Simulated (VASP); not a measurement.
# CaF₂, surface energy: which settings are enough?

CaF₂, slab, 9 atoms in the cell. R2SCAN; PAW potentials Ca_sv, F (PBE set). VASP 6.6.1.

Wanted: surface energy, atoms not relaxed within 0.02 J/m²; face levels within 0.04 eV.

Crystal: CaF2, Fm-3m; Face: (1 1 1); Atomic planes: 9; Starting cell: bulk cell relaxed first with the same functional.

Face levels: vacuum level at each face, counted from the middle of the gap.

The series start from vacuum (Å): 12; k spacing (1/Å): 0.35; Smearing SIGMA (eV): 0.05; Cutoff ENCUT (eV): 525; SCF threshold EDIFF (eV): 1e-6; PREC: Accurate; LREAL: .FALSE.; ALGO: Normal; atomic planes: 9. Each series keeps the choices made before it, and each single choice may use up half of a tolerance. Times cover all steps of a run.

## Vacuum (Å)

| Vacuum (Å) | Surface energy, atoms not relaxed (J/m²) | Face levels, largest deviation (eV) |
|---|---|---|
| 5 | 0.493 | 0.188 |
| 7 | 0.495 | 0.075 |
| 9 | 0.496 | 0.028 |
| 12 | 0.496 | 0.000 |
| 15 (reference) | 0.496 | 0.000 |
| 20 | ran out of time | ran out of time |

## k spacing (1/Å)

| k spacing (1/Å) | Surface energy, atoms not relaxed (J/m²) | Face levels, largest deviation (eV) |
|---|---|---|
| 0.8 | 0.496 | 0.028 |
| 0.6 | 0.496 | 0.004 |
| 0.45 | 0.496 | 0.007 |
| 0.35 | 0.496 | 0.005 |
| 0.25 (reference) | 0.496 | 0.000 |

## Question

The rows run from the loosest to the tightest. For each series: choose the loosest value from which every tighter one stays within half of the tolerance.

## Answer

- vacuum (Å): 12
- k spacing (1/Å): 0.6

A joint check of all choices isn't shown.

## The input

INCAR.step1:
```
  PREC = Accurate
  ENCUT = 525
  EDIFF = 1E-6
  ISMEAR = 0
  SIGMA = 0.05
  LREAL = F
  LASPH = T
  ALGO = Normal
  NELM = 120
  LWAVE = F
  LCHARG = F
  METAGGA = R2SCAN
  LMIXTAU = T
  KPAR = 4
```

INCAR.step2, as INCAR.step1 but for:
```
+ LVHAR = T
+ LVACPOTAV = T
+ LDIPOL = T
+ IDIPOL = 3
+ DIPOL = 0.5 0.5 0.5
```

KPOINTS.step1:
```
Automatic mesh
0
Gamma
  4 4 17
  0 0 0
```

KPOINTS.step2:
```
Automatic mesh
0
Gamma
  4 4 1
  0 0 0
```

POSCAR.step1:
```
CaF2
1.0
    3.8525341670      0.0000000000      0.0000000000
   -1.9262670835      3.3363924577      0.0000000000
    1.9262670835      1.1121308193      3.1455809753
Ca F
1 2
Direct
    0.0000000000      0.0000000000      0.0000000000
    0.5000000000      0.2500000000      0.2500000000
    0.5000000000      0.7500000000      0.7500000000
```

POSCAR.step2:
```
CaF2
1.0
    3.8525341670      0.0000000000      0.0000000000
   -1.9262670835      3.3363924577      0.0000000000
    0.0000000000      0.0000000000     19.8639524367
Ca F
3 6
Direct
    0.3333333333      0.1666666667      0.3416437521
    0.0000000000      0.5000000000      0.5000000000
    0.6666666667      0.8333333334      0.6583562478
    0.0000000000      0.5000000000      0.3812328141
    0.6666666667      0.8333333333      0.3020546902
    0.6666666667      0.8333333334      0.5395890620
    0.3333333333      0.1666666667      0.4604109380
    0.3333333333      0.1666666667      0.6979453098
    0.0000000000      0.5000000000      0.6187671859
```

Commands (each step's output is kept before the next begins):
```
cat potpaw_PBE.64/Ca_sv/POTCAR potpaw_PBE.64/F/POTCAR > POTCAR
cp INCAR.step1 INCAR
cp KPOINTS.step1 KPOINTS
cp POSCAR.step1 POSCAR
mpirun -np 4 vasp_std > vasp.out
rm WAVECAR CHG
cp INCAR.step2 INCAR
cp KPOINTS.step2 KPOINTS
cp POSCAR.step2 POSCAR
mpirun -np 4 vasp_std > vasp.out
```

Limits: The face is cut as in the bulk; no reconstruction is tried; the atoms keep their starting positions, so the number serves for convergence, not as the relaxed result; band edges are those on the mesh, and even and odd meshes hold different points.

The chosen input took VASP 6.6.1 657 s on 4 cores (AMD EPYC 7R43 (Zen 3)), a shared host.

## An input that fails: vacuum of 2 to 3 Å, thinner than a layer of the crystal

It runs to its end, but against the unchanged starting input it is off by 0.352 J/m² in the surface energy, atoms not relaxed, 0.728 eV in the face levels.

Vacuum (Å): 12 becomes 2.
